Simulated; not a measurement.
ZnAg: one atom moved over a plane

Theory: DFT r2SCAN, scalar-relativistic, plane waves, PAW. The runs took a 500 eV cutoff, a Γ-centred 16×16×16 mesh and Gaussian smearing (0.15 eV). No spin polarisation. Energies are free energies at this smearing, counted from the undisturbed cell; pressure is positive in compression.

The starting cell (as given, not relaxed at this level; it stands at -1.5 GPa, and it needn't be the usual structure):

```
CELL_PARAMETERS angstrom
3.15600 0.00000 0.00000
0.00000 3.15600 0.00000
0.00000 0.00000 3.15600
ATOMIC_POSITIONS crystal
Zn 0.50000 0.50000 0.50000
Ag 0.00000 0.00000 0.00000
```

Atom 1 (Zn) is moved by p along (0.707, 0.707, 0.000) and q along (0.000, 0.000, 1.000) (Å), all else fixed. Points are written (p, q).

Energy above the undisturbed cell in eV/cell (a dash: not computed):

| p \ q | -0.300 | -0.150 | 0.000 | 0.150 | 0.300 |
| --- | --- | --- | --- | --- | --- |
| -0.300 | 0.39 | 0.22 | 0.17 | 0.22 | 0.39 |
| -0.150 | 0.20 | 0.08 | 0.04 | 0.08 | 0.20 |
| 0.000 | 0.15 | 0.04 | 0.00 | 0.04 | 0.15 |
| 0.150 | 0.20 | 0.08 | 0.04 | 0.08 | 0.20 |
| 0.300 | 0.39 | 0.22 | 0.17 | 0.22 | 0.39 |

Pressure in GPa:

| p \ q | -0.300 | -0.150 | 0.000 | 0.150 | 0.300 |
| --- | --- | --- | --- | --- | --- |
| -0.300 | 6.8 | 3.5 | 2.3 | 3.5 | 6.8 |
| -0.150 | 3.2 | 0.4 | -0.6 | 0.4 | 3.2 |
| 0.000 | 2.1 | -0.6 | -1.5 | -0.6 | 2.1 |
| 0.150 | 3.2 | 0.4 | -0.6 | 0.4 | 3.2 |
| 0.300 | 6.8 | 3.5 | 2.3 | 3.5 | 6.8 |

Cost: 9 of the runs behind this (r2SCAN single point; inputs of 2 atoms) needed 14 s to 2.7 min of wall time each (median 73 s), on one thread of Arm Neoverse V2. Launch command: `dft run input.yaml --threads 1 --pin off --max-ram 2560MiB --backend cpu --events-out ev --progress --plain --runs-dir out`. The hosts were shared with other jobs. The program was a development build.
